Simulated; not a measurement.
# Two states of EuZn

```
Eu Zn
1.0
     3.82814    3.82814    0.00000
     3.82814   -3.82814    0.00000
     0.00000    0.00000    3.82814
Eu Zn
2 2
Direct
  0.00000 0.00000 0.00000
  0.50000 0.50000 0.00000
  0.00000 0.50000 0.50000
  0.50000 0.00000 0.50000
```

Level: PBE, with U_eff = 3.3 eV on Eu f (all-electron-ortho-atomic projectors); 420 eV; 5×5×6 Γ-centred mesh; cold occupations (width 0.0338 eV); the program, fixed geometry.

State A: Eu1 down, Eu2 up (collinear spin). State B: Eu1 up, Eu2 up (collinear spin).

Task: Compare the two self-consistent states.

Result: State A is lower by 12.9 meV an atom at zero smearing.

```
state  free energy (meV/atom)  largest moment in a small sphere (μB)  net moment (μB/cell)  gap on mesh (eV)  pressure (GPa)  largest force (eV/Å)
    A                     0.0                                   6.95                  0.00             metal            -0.9                  0.00
    B                    12.9                                   6.92                 14.40             metal            -0.7                  0.00
```

Origin: a database entry at a rescaled volume.

Of two timed runs behind this (inputs of 4 atoms), the shorter took 43 s of wall time and the longer 3.4 min, on one thread (processor not recorded). The program was a development build.
